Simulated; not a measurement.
Wanted: the native input for a run.

```yaml
Task: phonons
Functional: LDA
Potentials_or_basis: built-in PAW
Cutoff: "420 eV (not typed: the program's choice for these potentials)"
k_mesh: 9 × 9 × 9
Occupations: fermi-dirac, width 0.05 eV
Spin: no spin polarisation
```

CuO:

```
Cu O
1.0
     0.00000    2.11656    2.11656
     2.11656    0.00000    2.11656
     2.11656    2.11656    0.00000
Cu O
1 1
Direct
  0.02950 0.02810 0.90803
  0.47050 0.47190 0.59197
```

The cell comes from a database or a generator and needn't be the stable form of this composition.

The input as run:

input.yaml

```yaml
crystal:
  lattice:
    - [0.0, 2.11656, 2.11656]
    - [2.11656, 0.0, 2.11656]
    - [2.11656, 2.11656, 0.0]
  atoms:
    - { symbol: Cu, position: [0.02949772, 0.02810087, 0.90802599] }
    - { symbol: O, position: [0.47050228, 0.47189913, 0.59197401] }
hamiltonian:
  xc: lda
  pseudopotentials: { kind: paw }
kpoints:
  mp_grid: { grid: [9, 9, 9] }
scf:
  occupations: { method: fermi_dirac, width: 0.05 }
phonons:
  method: dfpt
```

Potentials or basis: built-in PAW.

Command:

```console
$ dft run input.yaml --threads 2 --pin off --max-ram 5632MiB --backend cpu --events-out ev --progress --plain --runs-dir out
```

Results of the run:

| Quantity | Value |
| --- | --- |
| Band gap on the k mesh | none (metal or under the smearing width) |
| Highest phonon frequency at Γ | 394 cm⁻¹ |
| Most unstable mode | 329i cm⁻¹ |

Caveat: some modes are imaginary; an odd number of electrons without spin polarisation forces a metal; a magnetic or distorted state may lie lower; the run has no spin polarisation; semilocal functionals often make such compounds metallic where correlation or magnetic order opens a gap, which also shifts bond lengths.

It took 49 s on 2 threads of Arm Neoverse V1, on a shared host, peak memory 0.62 GiB.
